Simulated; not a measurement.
# BAs at 30 GPa: from Born charge to LO–TO splitting and polaron coupling

These are results of DFT PBE, scalar-relativistic, plane waves, PAW, not measurements. Settings: 420 eV plane-wave cutoff, Γ-centred 10×10×10 mesh, fixed occupations. No spin polarisation. Phonons by linear response, acoustic sum rule imposed.

The cell, relaxed at 30 GPa:
```cif
data_structure
_symmetry_space_group_name_H-M 'F-43m'
_symmetry_Int_Tables_number 216
_cell_length_a 4.5540
_cell_length_b 4.5540
_cell_length_c 4.5540
_cell_angle_alpha 90.000
_cell_angle_beta 90.000
_cell_angle_gamma 90.000
_cell_volume 94.44
loop_
_atom_site_label
_atom_site_type_symbol
_atom_site_symmetry_multiplicity
_atom_site_Wyckoff_symbol
_atom_site_fract_x
_atom_site_fract_y
_atom_site_fract_z
_atom_site_occupancy
B1 B 4 a 0.00000 0.00000 0.00000 1
As1 As 4 c 0.25000 0.25000 0.25000 1
```

Other phases may be more stable at this pressure. The run warned that the force constants aren't converged on this k mesh, so the frequencies and all that is formed from them are rough.

Linear response gives ν_TO = 796.1 cm⁻¹, Born charges ±0.915 e (positive on As) and ε∞ = 9.343. The primitive cell holds 23.611 Å³, and the masses are 10.810 and 74.922 amu.

Problem. Find ν_LO and the static dielectric constant.

Solution. The long-wave field adds a restoring force: ω_LO² − ω_TO² = Z*²e²/(ε_vac ε∞ μV). In these units ν_LO² − ν_TO² = 4.92064×10⁷ Z*²/(μ V ε∞) cm⁻², with μ = m₁m₂/(m₁ + m₂) = 9.447 amu: 19751 cm⁻². So ν_LO = √(796.1² + 19751) = 808.4 cm⁻¹, and the run gives 808.4. Lyddane–Sachs–Teller then gives ε0 = ε∞ (ν_LO/ν_TO)² = 9.63, against 9.63 in the run (it forms both from the same three quantities, so the match checks the arithmetic only). Between ν_TO and ν_LO the dielectric function is negative and an undamped crystal reflects fully: a reststrahlen band from 12.4 to 12.6 μm.

Problem. What do the Clausius–Mossotti polarisability and the Szigeti charge come to?

Solution. With the Lorentz local field, α = (3V/4π)(ε∞ − 1)/(ε∞ + 2) = 4.15 Å³ for the pair, and e_S = 3Z*/(ε∞ + 2) = 0.24 e. The Born charge includes the electrons' response to the dipole's own local field, and e_S takes that enhancement out. The Lorentz field assumes point-like polarisable ions, a poor picture once ε∞ is this large, since the electron clouds then overlap or are shared, so both numbers are formal here.

Problem. How strongly does a slow electron couple to the LO mode?

Solution. For one isotropic parabolic band, Fröhlich's constant is α_F = (1/ε∞ − 1/ε0) √(m* Ry/ħω_LO), with Ry = 13.606 eV, ħω_LO = 100.2 meV and m* in free-electron masses: α_F = 0.0032 × 11.65 × √m* = 0.04 √m*. The band mass isn't part of this run; for m* = 0.1, 0.3 and 1 it gives 0.01, 0.02, 0.04. In weak coupling the polaron lies α_F ħω_LO below the band edge (2 meV at m* = 0.3) with a mass m*(1 + α_F/6); past α_F of about 5 or 6 that expansion fails. A semilocal functional's ε∞ tends to be too large, which taken alone lowers α_F.

Cost: 1 run of about 1 core-minutes, on Intel Xeon Platinum 8259CL (Skylake/Cascade Lake) (shared hosts).

BAs is only weakly polar in its infrared response: the lattice lifts the dielectric constant merely from 9.343 to 9.63, and the reststrahlen band is correspondingly narrow. The Born charge isn't negligible, but electronic screening weakens the long-range field, and stiff covalent bonds limit the ionic displacement. Boron's low mass raises the optical frequencies, yet the reduced mass cancels from the static lattice polarisability, which depends on the force constant.

The positive charge on As runs against the usual electronegativity order. It probably reflects boron's compact 2p shell, which has no p core beneath it and draws bonding charge towards boron. As a dynamical quantity, the Born charge measures how polarisation changes as the atoms move, so its size doesn't establish a static ionic charge.

The small difference between the inverse dielectric constants also keeps Fröhlich coupling weak for all the trial masses. This doesn't imply weak electron–phonon scattering overall, since deformation-potential coupling to acoustic and optical modes needs no macroscopic field.
